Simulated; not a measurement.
## Point defect: S interstitial in SnS2

All numbers below come from DFT PBE+D3(BJ), scalar-relativistic, plane waves, PAW. Run with 420 eV cutoff, 2×2×2 k-mesh, Gaussian smearing of 0.01 eV, collinear spin in charge -1 alone.

Host crystal, relaxed:

```
Sn S
1.0
     3.66851    0.00000    0.00000
    -1.83425    3.17702    0.00000
     0.00000    0.00000   11.65268
Sn S
2 4
Direct
  0.33333 0.66667 0.62508
  0.66667 0.33333 0.12508
  0.66667 0.33333 0.75188
  0.33333 0.66667 0.25188
  0.00000 0.00000 0.99804
  0.00000 0.00000 0.49804
```

Supercell of 24 atoms, rows in host cell vectors: 0 2 0; -2 -2 0; 0 0 1. Atoms relax at the host's cell from a start displaced at random by 0.06 Å near the defect, so other minima may exist. The cell is small, so energies carry finite-size errors of tenths of an eV. The host's Kohn–Sham gap is 1.07 eV. Atoms are taken from and returned to the elements' standard states. Charged cells are corrected for image charges with the computed static dielectric tensor (mean 15.0) and aligned with the host's potential at far atoms (alignment terms reach 1.50 eV; the program doubts the alignment in some charges, where it is up to 1.50 eV). No band-filling term is added, and the Fermi level counts from the host's valence band top.

Starting moments were lost in some runs.

Defect: S interstitial set at (0.312, 0.625, 0.875) of the host cell. Before relaxation its nearest neighbours are 1 S at 2.45 Å, 2 S at 2.51 Å, 2 S at 2.62 Å, 1 S at 2.67 Å, 1 Sn at 2.92 Å.

| charge | E_f at the valence band top (eV) | over the neutral state (eV) | moment (μB) | largest move (Å) | atoms near the site |
| --- | --- | --- | --- | --- | --- |
| 0 | 1.76 | 0.00 | 0.00 | 0.47 | 1 S at 2.05 Å, 1 S at 2.57 Å, 1 S at 2.58 Å, 1 S at 2.82 Å, 2 S at 2.90 Å |
| -1 | 2.92 | 1.16 | 0.00 | 0.41 | 1 S at 2.04 Å, 1 S at 2.69 Å, 1 S at 2.70 Å, 1 S at 2.75 Å, 2 S at 2.94 Å |
| -2 | 4.13 | 2.37 | 0.00 | 0.47 | 1 S at 2.07 Å, 3 S at 2.72 Å, 2 S at 2.92 Å |

Among the charges computed the stable one is 0 at the valence band top and stays so across the gap. In charge -1, -2 the extra carrier would gain by moving to a band edge of the host, so it isn't bound in the gap. In charge 0, -1, -2 the cell has partly filled bands: a level of the defect may be part filled, the carrier may sit in the host's bands, or levels may cross between the k points, so transitions that involve it are doubtful. Other sites of the defect weren't tried.

Wall-clock times, where recorded: PBE+D3(BJ) single point (24 atoms), 5.9 s on 4 threads of Arm Neoverse V2; PBE+D3(BJ) relaxation (3 runs, 25 atoms), 2.3 to 5.9 min each on 4 threads of Arm Neoverse V1. Launch command: `dft run input.yaml --threads 4 --pin off --max-ram 10240MiB --backend cpu --events-out ev --progress --plain --runs-dir out`. Each time covers all that its run computed. The machines were shared with other jobs. The program was a development build.
